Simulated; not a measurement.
Ta5N6, one structure, two calculations

Cell: a structure deposited in the COD whose atoms were relaxed with PBE, the cell held.

```cif
data_Ta5N6
_symmetry_space_group_name_H-M 'P6_3/mcm'
_symmetry_Int_Tables_number 193
_cell_length_a 5.1760
_cell_length_b 5.1760
_cell_length_c 10.3530
_cell_angle_alpha 90.000
_cell_angle_beta 90.000
_cell_angle_gamma 120.000
loop_
_atom_site_label
_atom_site_type_symbol
_atom_site_symmetry_multiplicity
_atom_site_Wyckoff_symbol
_atom_site_fract_x
_atom_site_fract_y
_atom_site_fract_z
Ta1 Ta 4 d 0.3333 0.6667 0.0000
Ta5 Ta 6 g 0.3248 0.0000 0.2500
N N 12 k 0.3377 0.0000 0.6215
```

One atom of each set is listed.

First run. Level of theory: DFT, PBE, plane waves and PAW, scalar-relativistic, 420 eV cutoff, Γ-centred 8×8×4 k-points, Fermi–Dirac smearing 0.05 eV.

```tsv
site	V_zz (10²¹ V/m²)	η
Ta1	-0.52	0.00
Ta5	-9.40	0.16
N	-0.72	0.99
```

Second run. The same atoms and settings, except that the functional is r2SCAN and the cutoff is 500 eV.

Task: What does the second run give?

Result: 

```
site   V_zz     η  change of V_zz
 Ta1  -0.73  0.00           -0.21
 Ta5  -9.02  0.20           +0.38
   N   0.78  0.93               –
```

The largest change of V_zz along a kept axis is on Ta5, from -9.40 to -9.02. In per cent, |V_zz| changes by -4 on Ta (all sites that start above 2). On N the largest principal value lies along another axis in the second run, so the two V_zz can't be compared directly.

The run finds no gap above 0.1 eV (a metal, or nearly one), so the gradients can move by 10 % or more with the k-mesh. Without spin–orbit coupling the gradients at and beside Ta can be off by some per cent, at some sites by more. With these PAW files V_zz is typically within 2 to 3 % of all-electron values, but misses above 10 % occur on Ta.
For the first run: At this cell the PBE pressure is 7 GPa, so with PBE the cell would grow if it were relaxed.
For the second run: The largest force is 0.3 eV/Å, so the atoms aren't at the calculated equilibrium and relaxing them would move these values.

Of two timed runs behind this (inputs of 22 atoms), the shorter took 11 s of wall time and the longer 13 s, on 4 threads of AMD EPYC 9R45 (Zen 5). Launch command: `dft run input.yaml --threads 4 --pin off --max-ram 8192MiB --backend cpu --events-out ev --progress --plain --runs-dir out`. The hosts were shared with other jobs. The program was a development build.
